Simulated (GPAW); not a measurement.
# HfTe2 (P-3m1) in GPAW: further runs, part 2 of 2

GPAW 26.7.0. Earlier steps stand in the parts before.

## Step 4: Relaxation of cell and atoms, PBEsol

The input, run.py:

```python
from ase.filters import FrechetCellFilter
from ase.io import read, write
from ase.optimize import BFGS
from gpaw import GPAW, PW, setup_paths

setup_paths.insert(0, '.')

atoms = read('HfTe2.xyz')

calc = GPAW(mode=PW(600),
            xc='PBEsol',
            kpts={'size': (8, 8, 4), 'gamma': True},
            occupations={'name': 'fermi-dirac', 'width': 0.05},
            nbands=24,
            convergence={'density': 1e-05, 'forces': 0.0001},
            maxiter=150,
            txt='gpaw.txt')
atoms.calc = calc
opt = BFGS(FrechetCellFilter(atoms), trajectory='relax.traj', logfile='-')
done = opt.run(fmax=0.05, steps=60)
calc.write('gs.gpw')
write('result.traj', atoms)
print('Converged:', done)
print('Cell:', atoms.cell.cellpar().round(4))
print('Volume:', round(atoms.get_volume(), 4))
print(atoms.get_scaled_positions().round(5))
```

The input, HfTe2.xyz:

```xyz
3
Lattice="3.9924001523 0.0000000000 0.0000000000 -1.9962000762 3.4575199540 0.0000000000 0.0000000000 0.0000000000 7.0323627100" Properties=species:S:1:pos:R:3 pbc="T T T"
Hf     0.0000000000      0.0000000000      0.0000000000
Te     1.9962000763      1.1525066512      5.2932548408
Te    -0.0000000002      2.3050133028      1.7391078692
```

Potentials or basis: PAW data sets generated in the run's folder for this functional, pw.

The run is started by

```bash
$ gpaw-setup -f PBEsol Hf Te
$ OMP_NUM_THREADS=1 python run.py
```

The run converged. Its results:

```yaml
Free_energy: -17.7226 eV
Relaxed_volume: 28.56 Å³/atom
Relaxed_cell: a = 3.880 Å, b = 3.880 Å, c = 6.572 Å, α = 90.00°, β = 90.00°, γ = 120.00°
Space_group_after_relaxing_to_0.05_Å: P-3m1 (No. 164)
Energy_gained_by_relaxing: 26.1 meV/atom
Ionic_steps: 12
Pressure_after_relaxing: -0.2 GPa
Largest_force_after_relaxing: 0.033 eV/Å
Band_gap_on_the_k_mesh: none (metal or under the smearing width)
```

Forces on the atoms (eV/Å):
```
Hf   0.000  0.000  0.000
Te   0.000  0.000  0.033
Te   0.000  0.000 -0.033
```

Step by step:
```csv
step,energy change (eV),largest force (eV/Å),pressure (GPa),volume (Å³)
1,0.0000,0.0258,-2.16,97.07
2,-0.0082,0.0347,-1.80,96.47
3,-0.0300,0.3347,0.16,93.23
4,-0.0334,0.3220,0.23,92.85
5,-0.0488,0.0947,-0.05,90.63
6,-0.0496,0.0474,-0.16,90.20
7,-0.0505,0.0161,-0.21,89.76
8,-0.0528,0.0314,-0.27,88.82
9,-0.0577,0.0949,-0.29,87.19
10,-0.0663,0.1678,-0.26,84.95
11,-0.0732,0.1622,-0.15,84.19
12,-0.0782,0.0332,-0.20,85.67
```

Final structure:
```xyz
3
Lattice="3.8797 0.0000 0.0000 -1.9399 3.3599 0.0000 0.0000 0.0000 6.5719" Properties=species:S:1:pos:R:3 pbc="T T T"
Hf    0.0000    0.0000    0.0000
Te    1.9399    1.1200    4.7922
Te    0.0000    2.2399    1.7797
```

Levels at points of the mesh, in eV from the Fermi level:
```tsv
k point	band 9	band 10	band 11	band 12	band 13	band 14	band 15	band 16
(0.00, 0.00, 0.00)	-2.02	0.34	0.63	0.63	0.72	1.03	1.03	3.89
(0.00, 0.00, 0.50)	-1.92	-1.92	0.28	0.28	1.00	1.00	1.51	4.60
(0.50, 0.50, 0.00)	-2.82	-2.75	-2.04	-1.33	0.04	2.69	2.80	3.36
(0.50, 0.50, 0.50)	-2.74	-2.38	-1.03	-0.72	-0.27	2.69	2.82	3.69
```

Caveat: the real-space grid changes only in steps as the cell moves; this functional lacks dispersion, which binds the layers, so the pressure and a relaxed spacing across them are unreliable. The run has no spin-orbit coupling, so splittings on Hf, Te are missing.

## Step 5: Single point, PBE

The input, HfTe2.cif:

```cif
data_HfTe2
_cell_length_a 3.99240015
_cell_length_b 3.99240015
_cell_length_c 7.03236271
_cell_angle_alpha 90.00000000
_cell_angle_beta 90.00000000
_cell_angle_gamma 120.00000000
_space_group_name_H-M_alt 'P1'
_space_group_name_Hall 'P 1'
_space_group_IT_number 1
loop_
_space_group_symop_operation_xyz
'x,y,z'
loop_
_atom_site_label
_atom_site_type_symbol
_atom_site_symmetry_multiplicity
_atom_site_Wyckoff_symbol
_atom_site_fract_x
_atom_site_fract_y
_atom_site_fract_z
_atom_site_occupancy
Hf1 Hf 1 a 0.0000000000 0.0000000000 0.0000000000 1
Te1 Te 1 a 0.6666666667 0.3333333333 0.7526993500 1
Te2 Te 1 a 0.3333333333 0.6666666667 0.2473006500 1
```

Potentials or basis: GPAW PAW data sets (gpaw-data 1.2.1), pw.

The run is started by

```bash
$ OMP_NUM_THREADS=1 gpaw run HfTe2.cif -p 'mode=PW(600),xc=PBE,kpts={size:(8,8,4),gamma:True},occupations={name:fermi-dirac,width:0.05},nbands=24,convergence={density:1e-05,energy:1e-05},maxiter=150,txt=gpaw.txt' --properties efs -w gs.gpw
```

The run converged. Its results:

* Free energy: -16.4217 eV
* Pressure: 0.5 GPa
* Largest force: 0.203 eV/Å
* Band gap on the k mesh: none (metal or under the smearing width)

Forces in eV/Å, atoms in the order of the input:
```
Hf   0.000  0.000  0.000
Te   0.000  0.000 -0.203
Te   0.000  0.000  0.203
```

Stress tensor (GPa, compression positive):
```
0.12 0.00 0.00
0.00 0.12 0.00
0.00 0.00 1.33
```

Levels at points of the mesh, in eV from the Fermi level:
| k point | band 8 | band 9 | band 10 | band 11 | band 12 | band 13 | band 14 | band 15 | band 16 | band 17 |
| --- | --- | --- | --- | --- | --- | --- | --- | --- | --- | --- |
| (0.00, 0.00, 0.00) | -2.21 | -2.21 | -0.24 | 0.28 | 0.28 | 0.85 | 0.87 | 0.87 | 3.98 | 3.98 |
| (0.00, 0.00, 0.50) | -2.21 | -2.18 | -2.18 | 0.15 | 0.15 | 0.85 | 0.85 | 1.33 | 4.30 | 4.30 |
| (0.50, 0.50, 0.00) | -3.47 | -2.61 | -2.34 | -2.22 | -1.30 | 0.11 | 2.31 | 2.33 | 3.41 | 4.58 |
| (0.50, 0.50, 0.50) | -3.92 | -2.58 | -2.34 | -1.36 | -1.07 | -0.08 | 2.31 | 2.34 | 3.79 | 3.93 |

Caveat: this functional lacks dispersion, which binds the layers, so the pressure and a relaxed spacing across them are unreliable. The run has no spin-orbit coupling, so splittings on Hf, Te are missing.

## Step 6: The runs side by side

| task | level | potentials or basis | cell | smearing | optimizer | fmax | max steps | convergence | gap on the mesh (eV) | pressure (GPa) | largest force (eV/Å) |
| --- | --- | --- | --- | --- | --- | --- | --- | --- | --- | --- | --- |
| single point | PBE | GPAW PAW data sets (gpaw-data 1.2.1), pw | as given | gaussian 0.022 eV | - | - | - | - | none | 0.5 | 0.20 |
| single point | PBE | GPAW PAW data sets (gpaw-data 1.2.1), pw | as given | gaussian 0.023 eV | - | - | - | - | none | 0.5 | 0.20 |
| relaxation of cell and atoms | PBEsol | PAW data sets generated in the run's folder for this functional, pw | relaxed | fermi-dirac 0.05 eV | BFGS | 0.05 eV/Å | 60 | density=1e-05 forces=0.0001 | none | -0.2 | 0.03 |
| single point | PBE | GPAW PAW data sets (gpaw-data 1.2.1), pw | as given | fermi-dirac 0.05 eV | - | - | - | - | none | 0.5 | 0.20 |

Alike in all rows: no spin polarisation; k mesh 8 × 8 × 4; cutoff (eV) 600.

Caveats: this functional lacks dispersion, which binds the layers, so the pressure and a relaxed spacing across them are unreliable; the real-space grid changes only in steps as the cell moves (some runs).

Absolute energies hang on the potentials; compare differences alone.
